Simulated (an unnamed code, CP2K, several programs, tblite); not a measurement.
Energy against volume for Ca4As2O (I4/mmm) from a database structure, at fixed shape and fractional coordinates, computed by several methods (PBE and r2SCAN, where shown, with plane waves in the unnamed code); the cell shown is that of r2SCAN. With free coordinates or axes held, a curve is too stiff, and on another method's shape its minimum isn't the method's own volume. It is tetragonal, I4/mmm (No. 139); a = 4.534 Å, c = 15.391 Å in the conventional setting, 22.60 Å³ an atom. Around Ca lie 1 O at 2.64 Å and 5 As at 2.95–3.25 Å; around Ca lie 2 O at 2.27 Å and 4 As at 3.10 Å; around As lie 9 Ca at 2.95–3.25 Å; around O lie 6 Ca at 2.27–2.64 Å. (Simulation; spin polarisation is off.) Energies count from each curve's lowest point; fits are third-order Birch-Murnaghan.

```
CELL_PARAMETERS angstrom
-2.26702 2.26702 7.69560
2.26702 -2.26702 7.69560
2.26702 2.26702 -7.69560
ATOMIC_POSITIONS crystal
Ca 0.67126 0.67126 0.00000
Ca 0.32874 0.32874 0.00000
Ca 0.00000 0.50000 0.50000
Ca 0.50000 0.00000 0.50000
As 0.86297 0.86297 0.00000
As 0.13703 0.13703 0.00000
O 0.50000 0.50000 0.00000
```

Question: PBE, on the shape of its own relaxed cell, gives
```csv
V (Å³/atom),E (meV/atom)
21.588,16.69
22.277,4.02
22.966,0.00
23.655,3.40
24.344,13.14
```
What equilibrium volume and bulk modulus follow?

Answer: V₀ = 22.98 Å³ an atom and B₀ = 57 GPa.

PBE/DZVP (CP2K), on the shape of the cell shown:
```tsv
V (Å³/atom)	E (meV/atom)
19.888	112.60
21.244	35.48
22.600	1.61
23.956	0.00
25.312	22.53
```
V₀ = 23.34 Å³ an atom and B₀ = 56 GPa.

r2SCAN, on the shape of its own relaxed cell:
```csv
V (Å³/atom),E (meV/atom)
21.244,17.76
21.922,4.21
22.600,0.00
23.278,3.78
23.956,14.41
```
V₀ = 22.60 Å³ an atom and B₀ = 63 GPa.

GFN1-xTB (tblite), on the shape of the cell shown, as a cluster of 56 atoms at the zone centre:
```
V (Å³/atom)  E (meV/atom)
     19.888         22.01
     21.244          0.00
     22.600          9.14
     23.956         40.46
     25.312         87.39
```
This method gives a far smaller gap than DFT, or none.
V₀ = 21.45 Å³ an atom and B₀ = 55 GPa.

light PBE (260 eV, its own mesh), on the shape of the cell shown:

| V (Å³/atom) | E (meV/atom) |
| --- | --- |
| 20.792 | 49.23 |
| 21.696 | 11.51 |
| 22.600 | 0.00 |
| 23.504 | 2.44 |
| 24.408 | 11.94 |
| 25.312 | 31.41 |

The points scatter about a smooth fit, as a low cutoff and a light mesh can make them, so no fit is quoted.

Spin-orbit coupling is left out.

Wall time of the runs, where recorded: PBE single point in the unnamed code (11 runs, 7 atoms), 1.5 to 6.9 s each on 2 threads; r2SCAN single point in the unnamed code (5 runs, 7 atoms), 14 to 17 s each on 2 threads. They ran on Arm Neoverse V1. Each time covers all that its run computed. The hosts were shared, so the times are rough. The unnamed code was a development build.
